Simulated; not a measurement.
# TlF: the band gap up the ladder of functionals

An exercise on one series of results from a longer session: the logs are not shown, and one member is left open.

The runs shown are made with an electronic-structure code. PAW datasets, plane waves. Spin-unpolarised throughout; all numbers are computed.

**The cell**

The cell was relaxed beforehand with r2SCAN+rVV10.

The symmetry is Fm-3m (No. 225, cubic); a = 5.513 Å in the conventional setting, 20.94 Å³ an atom. Tl has 6 F at 2.76 Å; F has 6 Tl at 2.76 Å.

Coordinates:

```cif
data_structure
_symmetry_space_group_name_H-M 'P 1'
_symmetry_Int_Tables_number 1
_cell_length_a 3.8983
_cell_length_b 3.8983
_cell_length_c 3.8983
_cell_angle_alpha 120.014
_cell_angle_beta 120.014
_cell_angle_gamma 89.975
_cell_volume 41.88
loop_
_atom_site_label
_atom_site_type_symbol
_atom_site_fract_x
_atom_site_fract_y
_atom_site_fract_z
_atom_site_occupancy
Tl1 Tl 0.00000 0.00000 0.00000 1
F1 F 0.50000 0.50000 0.00000 1
```

Set-up of the first run:

Contents of input.yaml:

```yaml
crystal:
  lattice:
    - [-1.9487157958, 1.9487157958, 2.7570823174]
    - [1.9487157958, -1.9487157958, 2.7570823174]
    - [1.9487157958, 1.9487157958, -2.7570823174]
  atoms:
    - { symbol: Tl, position: [0.0, 0.0, 0.0] }
    - { symbol: F, position: [0.5, 0.5, 0.0] }
kpoints:
  mp_grid: { grid: [10, 10, 10] }
  band_path:
    path:
      - [[0.0, 0.0, 0.0], [1.154685836023e-17, -1.154685836023e-17, 0.5], [0.25, 0.25, 0.25], [4.782074964879e-17, 0.5, -4.782074964879e-17], [0.0, 0.0, 0.0], [0.5, 0.5, -0.5], [0.3748928435731, 0.6251071564269, -0.3748928435731]]
      - [[-0.3748928435731, 0.3748928435731, 0.3748928435731], [0.0, 0.0, 0.0]]
      - [[1.154685836023e-17, -1.154685836023e-17, 0.5], [-0.2497856871461, 0.2497856871461, 0.5]]
      - [[0.5, 0.5, -0.2497856871461], [0.5, 0.5, -0.5]]
    npoints: 10
hamiltonian:
  xc: pbe
scf:
  occupations: { method: fermi_dirac, width: 0.02 }
  n_extra_bands: 4
output:
  forces: true
  stress: true
  eigenvalues: true
```

The run is started by

```
dft run input.yaml --threads 2 --pin off --max-ram 2211MiB --backend cpu --events-out ev --progress --plain --runs-dir out
```

Among the steps run: PBE band path; r2SCAN; Single point with HSE06; Single point with PBE+SOC; PBE0 at the same geometry; Single point with LDA; Quasiparticle levels, G0W0@PBE; One-shot GW from PBE; Single point with DDH-PBE0; HSE06+SOC; Single point with Hartree-Fock; r2SCANh at the same geometry.

One of the session's tables, all rows but one given; the rest of the session is left out.

| level | gap (eV) |
| --- | --- |
| PBE | 1.94 |
| r2SCAN | 2.27 |
| HSE06 | 2.86 |
| PBE+SOC | 1.77 |
| PBE0 | 3.52 |
| LDA | ? |
| G0W0@PBE (125 empty bands) | 2.98 |
| G0W0@PBE (310 empty bands) | 3.16 |
| DDH-PBE0 | 3.29 |
| HSE06+SOC | 2.69 |
| Hartree-Fock | 8.58 |
| r2SCANh | 2.87 |

**Question.** Estimate the row for LDA.

The run gave: gap (eV): 1.79. In the column «gap (eV)» it lies between PBE+SOC (1.77) and PBE (1.94).

Meshes: PBE 10×10×10, r2SCAN 10×10×10, HSE06 6×6×6, PBE+SOC 10×10×10, PBE0 6×6×6, LDA 10×10×10, DDH-PBE0 6×6×6, HSE06+SOC 6×6×6, Hartree-Fock 6×6×6, r2SCANh 6×6×6

What this shows: The gap runs from 1.77 eV (PBE+SOC) to 8.58 eV (Hartree-Fock). Against G0W0@PBE, PBE is short by 1.22 eV, at 61 % of it, and r2SCAN 72 %. PBE0 lies 0.66 eV above HSE06, which differs from it by screening the long-range exchange. Hartree-Fock lies above G0W0@PBE by 5.4 eV. No extrapolation in bands, cutoff or mesh was made for G0W0.

Caveats from the session: Warnings in the runs' records: stress exchange threshold loose, stress scf threshold loose.

Cost: 12 timed runs behind this (inputs of 2 atoms) needed 2.2 s to 14 min of wall time each (median 57 s), on 2 threads of Arm Neoverse V1. For example: LDA single point, 2.2 s; PBE band structure, 2.5 s; r2SCAN single point, 5.1 s; PBE0 single point, 52 s; HSE06 single point, 55 s; r2SCANh single point, 69 s. The times give a sense of scale, and aren't a controlled comparison. The hosts were shared, so the times are rough. The program was a development build.
